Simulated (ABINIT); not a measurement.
# Si (Fd-3m) in ABINIT: settings compared

One crystal, Si, is run at these levels: HLE16, SOGGA; tasks: equation of state.

Everything below comes from runs of ABINIT 10.8.3 (patched build). Logs are shortened: lines on timing, memory, paths and dates and some standing lists are left out, and cuts for length are marked. The log counts tension as positive stress, the text compression.

## Step 1: Starting point

The structure is cubic, space group Fd-3m (No. 227). Conventional cell: a = 5.444 Å, b = 5.444 Å, c = 5.444 Å, α = 90.00°, β = 90.00°, γ = 90.00°. Si (site symmetry -43m) is surrounded by 4 Si at 2.36 Å.

## Step 2: Equation of state, HLE16

Input file run.abi:

```
# Datasets: one volume each
ndtset 7
getwfk -1
scalecart1 3*0.9795861087
scalecart2 3*0.9864848297
scalecart3 3*0.9932883884
scalecart4 3*1.0000000000
scalecart5 3*1.0066227096
scalecart6 3*1.0131594038
scalecart7 3*1.0196128224

# Pseudopotentials
pp_dirpath "./"
pseudos "Si.upf"

# Structure
acell 3*1.0 Angstrom
rprim
     0.0000000000     2.7218511865     2.7218511865
     2.7218511865     0.0000000000     2.7218511865
     2.7218511865     2.7218511865     0.0000000000
ntypat 1
znucl 14
natom 2
typat 1 1
xred
     0.5000000000     0.5000000000     0.5000000000
     0.7500000000     0.7500000000     0.7500000000

# Plane-wave basis
ecut 18.0

# k points
kptopt 1
ngkpt 8 8 8
nshiftk 1
shiftk 0.0 0.0 0.0

# Exchange and correlation
ixc -545

# Bands and occupations
nband 8
occopt 3
tsmear 0.00183747

# SCF cycle
nstep 100
tolvrs 1.0e-10

# Output
iomode 3
prtwf 1
prtden 0
prteig 0
prtebands 0
```

Potentials or basis: PseudoDojo NC SR PBE v0.4.1 standard.

Run with:

```console
$ abinit run.abi > log 2>&1
```

run.abo:

```text
.Version 10.8.3 of ABINIT
 DATASET    1 : space group Fd -3 m (#227); Bravais cF (face-center cubic)
================================================================================
 Values of the parameters that define the memory need for DATASET  1.
     intxc =       0    ionmov =       0      iscf =       7    lmnmax =       6
     lnmax =       6     mgfft =      30  mpssoang =       3    mqgrid =    3001
     natom =       2  nloc_mem =       1    nspden =       1   nspinor =       1
    nsppol =       1      nsym =      48    n1xccc =    2501    ntypat =       1
    occopt =       3   xclevel =       2
       mpw =         950          nfft =       27000          nkpt =          29
================================================================================
================================================================================
[... 61 lines left out ...]
 DATASET    7 : space group Fd -3 m (#227); Bravais cF (face-center cubic)
================================================================================
 Values of the parameters that define the memory need for DATASET  7.
     intxc =       0    ionmov =       0      iscf =       7    lmnmax =       6
     lnmax =       6     mgfft =      30  mpssoang =       3    mqgrid =    3001
     natom =       2  nloc_mem =       1    nspden =       1   nspinor =       1
    nsppol =       1      nsym =      48    n1xccc =    2501    ntypat =       1
    occopt =       3   xclevel =       2
       mpw =        1064          nfft =       27000          nkpt =          29
================================================================================
================================================================================

--------------------------------------------------------------------------------
------------- Echo of variables that govern the present computation ------------
--------------------------------------------------------------------------------
 -outvars: echo values of preprocessed input variables --------
            acell      1.8897261259E+00  1.8897261259E+00  1.8897261259E+00 Bohr
              amu      2.80855000E+01
             ecut      1.80000000E+01 Hartree
           getwfk          -1
              ixc        -545
           jdtset        1    2    3    4    5    6    7
         kptrlatt        8    0    0      0    8    0      0    0    8
          kptrlen1     5.70047240E+01
          kptrlen2     5.74061789E+01
          kptrlen3     5.78020961E+01
          kptrlen4     5.81926627E+01
          kptrlen5     5.85780558E+01
          kptrlen6     5.89584434E+01
          kptrlen7     5.93339850E+01
            natom           2
            nband           8
           ndtset           7
            ngfft          30      30      30
             nkpt          29
            nstep         100
             nsym          48
           ntypat           1
           occopt           3
           prtden           0
        prtebands           0
           prteig           0
            rprim1     0.0000000000E+00  2.6662876122E+00  2.6662876122E+00
                       2.6662876122E+00  0.0000000000E+00  2.6662876122E+00
                       2.6662876122E+00  2.6662876122E+00  0.0000000000E+00
            rprim2     0.0000000000E+00  2.6850649042E+00  2.6850649042E+00
                       2.6850649042E+00  0.0000000000E+00  2.6850649042E+00
                       2.6850649042E+00  2.6850649042E+00  0.0000000000E+00
            rprim3     0.0000000000E+00  2.7035831785E+00  2.7035831785E+00
                       2.7035831785E+00  0.0000000000E+00  2.7035831785E+00
                       2.7035831785E+00  2.7035831785E+00  0.0000000000E+00
            rprim4     0.0000000000E+00  2.7218511865E+00  2.7218511865E+00
                       2.7218511865E+00  0.0000000000E+00  2.7218511865E+00
                       2.7218511865E+00  2.7218511865E+00  0.0000000000E+00
            rprim5     0.0000000000E+00  2.7398772165E+00  2.7398772165E+00
                       2.7398772165E+00  0.0000000000E+00  2.7398772165E+00
                       2.7398772165E+00  2.7398772165E+00  0.0000000000E+00
            rprim6     0.0000000000E+00  2.7576691253E+00  2.7576691253E+00
                       2.7576691253E+00  0.0000000000E+00  2.7576691253E+00
                       2.7576691253E+00  2.7576691253E+00  0.0000000000E+00
            rprim7     0.0000000000E+00  2.7752343704E+00  2.7752343704E+00
                       2.7752343704E+00  0.0000000000E+00  2.7752343704E+00
                       2.7752343704E+00  2.7752343704E+00  0.0000000000E+00
          spgroup         227
           tolvrs      1.00000000E-10
           tsmear      1.83747000E-03 Hartree
            typat      1  1
           xangst1     2.6662876122E+00  2.6662876122E+00  2.6662876122E+00
                       3.9994314184E+00  3.9994314184E+00  3.9994314184E+00
           xangst2     2.6850649042E+00  2.6850649042E+00  2.6850649042E+00
                       4.0275973563E+00  4.0275973563E+00  4.0275973563E+00
           xangst3     2.7035831785E+00  2.7035831785E+00  2.7035831785E+00
                       4.0553747678E+00  4.0553747678E+00  4.0553747678E+00
           xangst4     2.7218511865E+00  2.7218511865E+00  2.7218511865E+00
                       4.0827767797E+00  4.0827767798E+00  4.0827767798E+00
           xangst5     2.7398772165E+00  2.7398772165E+00  2.7398772165E+00
                       4.1098158247E+00  4.1098158247E+00  4.1098158247E+00
           xangst6     2.7576691253E+00  2.7576691253E+00  2.7576691253E+00
                       4.1365036880E+00  4.1365036880E+00  4.1365036880E+00
           xangst7     2.7752343704E+00  2.7752343704E+00  2.7752343704E+00
                       4.1628515556E+00  4.1628515556E+00  4.1628515556E+00
            xcart1     5.0385533600E+00  5.0385533600E+00  5.0385533600E+00
                       7.5578300401E+00  7.5578300401E+00  7.5578300401E+00
            xcart2     5.0740372992E+00  5.0740372992E+00  5.0740372992E+00
                       7.6110559488E+00  7.6110559488E+00  7.6110559488E+00
            xcart3     5.1090317660E+00  5.1090317660E+00  5.1090317660E+00
                       7.6635476490E+00  7.6635476490E+00  7.6635476490E+00
            xcart4     5.1435532980E+00  5.1435532980E+00  5.1435532980E+00
                       7.7153299469E+00  7.7153299469E+00  7.7153299469E+00
            xcart5     5.1776175578E+00  5.1776175578E+00  5.1776175578E+00
                       7.7664263367E+00  7.7664263367E+00  7.7664263367E+00
            xcart6     5.2112393928E+00  5.2112393928E+00  5.2112393928E+00
                       7.8168590892E+00  7.8168590892E+00  7.8168590892E+00
            xcart7     5.2444328953E+00  5.2444328953E+00  5.2444328953E+00
                       7.8666493430E+00  7.8666493430E+00  7.8666493430E+00
             xred      5.0000000000E-01  5.0000000000E-01  5.0000000000E-01
                       7.5000000000E-01  7.5000000000E-01  7.5000000000E-01
            znucl       14.00000

================================================================================

 chkinp: Checking input parameters for consistency, jdtset=   1.

 chkinp: Checking input parameters for consistency, jdtset=   2.
[... 29 lines left out ...]
 getcut: wavevector=  0.0000  0.0000  0.0000  ngfft=  30  30  30
         ecut(hartree)=     18.000   => boxcut(ratio)=   2.20689

 getcut : COMMENT -
  Note that boxcut > 2.2 ; recall that boxcut=Gcut(box)/Gcut(sphere) = 2
  is sufficient for exact treatment of convolution.
  Such a large boxcut is a waste : you could raise ecut
  e.g. ecut=   21.916670 Hartrees makes boxcut=2

--- Pseudopotential description ------------------------------------------------
- pspini: atom type   1  psp file is ./Si.upf
12 -101130 2 -1 1510                          pspcod,pspxc,lmax,lloc,mmax
     nproj     2     2     2

   1.49491450E+02                                ecore*ucvol(ha*bohr**3)
--------------------------------------------------------------------------------

================================================================================

--- !BeginCycle
iteration_state: {dtset: 1, }
solver: {iscf: 7, nstep: 100, nline: 4, wfoptalg: 0, }
tolerances: {tolvrs: 1.00E-10, }
...
[... 987 lines left out ...]
-Cartesian components of stress tensor (GPa)         [Pressure= -1.7280E+01 GPa]
- sigma(1 1)=  1.72803777E+01  sigma(3 2)=  0.00000000E+00
- sigma(2 2)=  1.72803777E+01  sigma(3 1)=  0.00000000E+00
- sigma(3 3)=  1.72803777E+01  sigma(2 1)=  0.00000000E+00

== END DATASET(S) ==============================================================
================================================================================

 -outvars: echo values of variables after computation  --------
            acell      1.8897261259E+00  1.8897261259E+00  1.8897261259E+00 Bohr
           etotal1    -9.0600064958E+00
           etotal2    -9.0580846406E+00
           etotal3    -9.0558614304E+00
           etotal4    -9.0533716990E+00
           etotal5    -9.0506466456E+00
           etotal6    -9.0477159656E+00
           etotal7    -9.0446050221E+00
            fcart1    -6.6801049596E-29 -4.0080629757E-29  1.4696230911E-28
                       6.6801049596E-29  4.0080629757E-29 -1.4696230911E-28
            fcart2    -1.4729083310E-45  5.3067115285E-29  1.4729083310E-45
                       1.4729083310E-45 -5.3067115285E-29 -1.4729083310E-45
            fcart3     1.3175907621E-28  4.4798085910E-28 -9.2231353344E-28
                      -1.3175907621E-28 -4.4798085910E-28  9.2231353344E-28
            fcart4     2.3557456883E-28 -1.3087476046E-28  2.6174952092E-29
                      -2.3557456883E-28  1.3087476046E-28 -2.6174952092E-29
            fcart5     5.2005486947E-29 -5.2005486947E-29  5.2005486947E-29
                      -5.2005486947E-29  5.2005486947E-29 -5.2005486947E-29
[... 38 lines left out ...]
                       0.0000000000E+00  0.0000000000E+00  0.0000000000E+00
           xangst1     2.6662876122E+00  2.6662876122E+00  2.6662876122E+00
                       3.9994314184E+00  3.9994314184E+00  3.9994314184E+00
           xangst2     2.6850649042E+00  2.6850649042E+00  2.6850649042E+00
                       4.0275973563E+00  4.0275973563E+00  4.0275973563E+00
           xangst3     2.7035831785E+00  2.7035831785E+00  2.7035831785E+00
                       4.0553747678E+00  4.0553747678E+00  4.0553747678E+00
           xangst4     2.7218511865E+00  2.7218511865E+00  2.7218511865E+00
                       4.0827767797E+00  4.0827767798E+00  4.0827767798E+00
           xangst5     2.7398772165E+00  2.7398772165E+00  2.7398772165E+00
                       4.1098158247E+00  4.1098158247E+00  4.1098158247E+00
           xangst6     2.7576691253E+00  2.7576691253E+00  2.7576691253E+00
                       4.1365036880E+00  4.1365036880E+00  4.1365036880E+00
           xangst7     2.7752343704E+00  2.7752343704E+00  2.7752343704E+00
                       4.1628515556E+00  4.1628515556E+00  4.1628515556E+00
             xred      5.0000000000E-01  5.0000000000E-01  5.0000000000E-01
                       7.5000000000E-01  7.5000000000E-01  7.5000000000E-01
 Calculation completed.
```

It took 26 s on 1 thread of Intel Xeon 6975P-C (Granite Rapids), shared host; peak memory 0.09 GiB.

Results:

```
Equilibrium volume : 17.36 Å³/atom (rough: see the caveat)
Bulk modulus       : 131 GPa (rough)
```

Energy against volume, from the lowest point:
```
volume (Å³/atom)  energy (meV/atom)
          18.955               0.00
          19.358              26.15
          19.761              56.40
          20.165              90.27
          20.568             127.35
          20.971             167.22
          21.375             209.55
```

Caveat: pressures at fixed basis lie under the slope of the energies; the potentials were made for a functional far from this one; the minimum lies near or beyond the end of the volumes run; the potentials were made for another functional, which shifts forces and pressure.

## Step 3: Equation of state, SOGGA

run.abi, as its differences from that of step 2:

```diff
@@ -16,7 +16,7 @@
 # Structure
-acell 3*1.0 Angstrom
+acell 3.8492788627 3.8492788627 3.8492788627 Angstrom
 rprim
-     0.0000000000     2.7218511865     2.7218511865
-     2.7218511865     0.0000000000     2.7218511865
-     2.7218511865     2.7218511865     0.0000000000
+     0.0000000000     0.7071067812     0.7071067812
+     0.7071067812     0.0000000000     0.7071067812
+     0.7071067812     0.7071067812     0.0000000000
 ntypat 1
@@ -30,3 +30,3 @@
 # Plane-wave basis
-ecut 18.0
+ecut 489.804952 eV
 
@@ -39,3 +39,3 @@
 # Exchange and correlation
-ixc -545
+ixc -150130
 
@@ -44,3 +44,3 @@
 occopt 3
-tsmear 0.00183747
+tsmear 0.05 eV
 
@@ -56 +56,2 @@
 prtebands 0
+enunit 2
```

Potentials or basis: PseudoDojo NC SR PBEsol v0.4.1 standard.

Run with:

```console
$ abinit run.abi > log 2>&1
```

Wall time 23 s (1 thread of Intel Xeon 6975P-C (Granite Rapids), shared host); peak memory 0.09 GiB.

Results (log left out):

- Equilibrium volume: 19.82 Å³/atom
- Bulk modulus: 96 GPa
- Pressure derivative of the bulk modulus: 4.2

Energy against volume, from the lowest point:
| volume (Å³/atom) | energy (meV/atom) |
| --- | --- |
| 18.955 | 12.30 |
| 19.358 | 3.37 |
| 19.761 | 0.00 |
| 20.165 | 1.65 |
| 20.568 | 7.81 |
| 20.971 | 18.03 |
| 21.375 | 31.89 |

Caveat: pressures at fixed basis lie under the slope of the energies; the potentials were made for another functional, which shifts forces and pressure.
